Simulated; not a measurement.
A crystal relaxed with r2SCAN+rVV10 in a plane-wave code has space group P-3m1 (No. 164) and a = 3.623 Å, c = 5.837 Å.

```
atom  site       x       y       z
  Xx    1a  0.0000  0.0000  0.0000
  Cl    2d  0.3333  0.6667  0.2344
```

With r2SCAN the gap is 6.41 eV and direct, at Γ. The HSE06 gap is direct at Γ: 6.95 eV. The PBE gap is direct at Γ: 5.55 eV. Meshes: r2SCAN 12×12×4, HSE06 6×6×4, PBE 12×12×4. r2SCAN's ε∞ is 2.8 along x and y, 2.6 along z.

Task: Which element is Xx?
A. Be
B. Ca
C. Mg
D. Ba

Result: C. Xx is Mg: MgCl₂ (started from an entry of an open crystallographic database). Mg is surrounded by 6 Cl at 2.50 Å; Cl is surrounded by 3 Mg at 2.50 Å.

No spin polarisation and no zero-point or thermal motion.

The meshes of the hybrids are coarse, so their gaps aren't converged to the digits shown.

Cost: 8 timed runs behind this (inputs of 3 atoms) took 2.2 to 73 s of wall time each (median 15 s), on 2 threads of Arm Neoverse V1. The hosts were shared, so the times are rough. The program was a development build.
